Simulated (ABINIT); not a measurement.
Here is an ABINIT 10.8.3 (patched build) calculation.

File run.abi:

```
# Datasets: ground state, then fixed potential
ndtset 2

# Pseudopotentials
pp_dirpath "./"
pseudos "Lu.LDA_PW-JTH.xml, Sb.LDA_PW-JTH_sp.xml"

# Structure
acell 3*1.0
rprim
     0.0000000000     5.7435029065     5.7435029065
     5.7435029065     0.0000000000     5.7435029065
     5.7435029065     5.7435029065     0.0000000000
ntypat 2
znucl 71 51
natom 2
typat 1 2
xred
     0.0000000000     0.0000000000     0.0000000000
     0.5000000000     0.5000000000     0.5000000000

# Plane-wave basis
ecut 23.0
pawecutdg 45.0

# Exchange and correlation
ixc 7

# Bands and occupations
occopt 3
tsmear 0.05 eV

# SCF cycle
nstep 100

# Output
iomode 3
prtwf 0
prteig 0
prtebands 0
enunit 1
prtden1 1

# Dataset 1
kptopt1 1
ngkpt1 8 8 8
nshiftk1 1
shiftk1 0.0 0.0 0.0
nband1 19
tolvrs1 1.0e-9

# Dataset 2: bands along G-X-W-K-G-L-U-W-L-K
iscf2 -2
getden2 1
nband2 23
nbdbuf2 2
tolwfr2 1.0e-12
kptopt2 -9
ndivsm2 8
prteig2 1
prtvol2 -3
kptbounds2
     0.0000000000     0.0000000000     0.0000000000
     0.5000000000     0.0000000000     0.5000000000
     0.5000000000     0.2500000000     0.7500000000
     0.3750000000     0.3750000000     0.7500000000
     0.0000000000     0.0000000000     0.0000000000
     0.5000000000     0.5000000000     0.5000000000
     0.6250000000     0.2500000000     0.6250000000
     0.5000000000     0.2500000000     0.7500000000
     0.5000000000     0.5000000000     0.5000000000
     0.3750000000     0.3750000000     0.7500000000
```

Potentials or basis: JTH PAW LDA v2.0 sp.

Launch:

```bash
$ abinit run.abi > log 2>&1
```

(1) Predict the pressure.

(2) Estimate the band gap on the k mesh.

Answers

(1) -4.8 GPa.

(2) none (metal or under the smearing width).

Caveat: spin-orbit coupling is left out, which moves the levels of the heavy elements; this set keeps more shells in the core, which shifts pressures and gaps.

Cost: the LDA band structure behind this (2 atoms in its input) needed 4.6 min on one thread of Arm Neoverse V1. The host was shared with other jobs, which can slow a run.
